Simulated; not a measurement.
Ge:

```
Ge
1.0
     1.48805   -2.59469    0.00000
     1.48805    2.59469    0.00000
     0.00000    0.00000    4.72760
Ge
2
Direct
  0.33345 0.66655 0.25000
  0.66655 0.33345 0.75000
```

This isn't the form of Ge at room conditions, which is diamond.

Base run:

| Quantity | Value |
| --- | --- |
| Program | unnamed code |
| Functional | r2SCAN |
| Potentials or basis | all-electron LAPW, scalar-relativistic |
| Cutoff | 199 eV (chosen from the basis error) |
| Basis error allowed | 0.001 eV/atom |
| k mesh | 10 × 10 × 6 |
| Occupations | fermi-dirac, width 0.05 eV |
| Spin | no spin polarisation |

Its results: pressure 2.1 GPa.

**Question.** The run is repeated on the same cell with these changes: functional from r2SCAN to LDA. What comes out?

**Answer.** Pressure -1.2 GPa.

Of two timed runs behind this (inputs of 2 atoms), the shorter needed 21 s of wall time and the longer 24 s, on one thread of Intel Xeon Platinum 8488C (Sapphire Rapids). The hosts were shared with other jobs. The program was a development build.
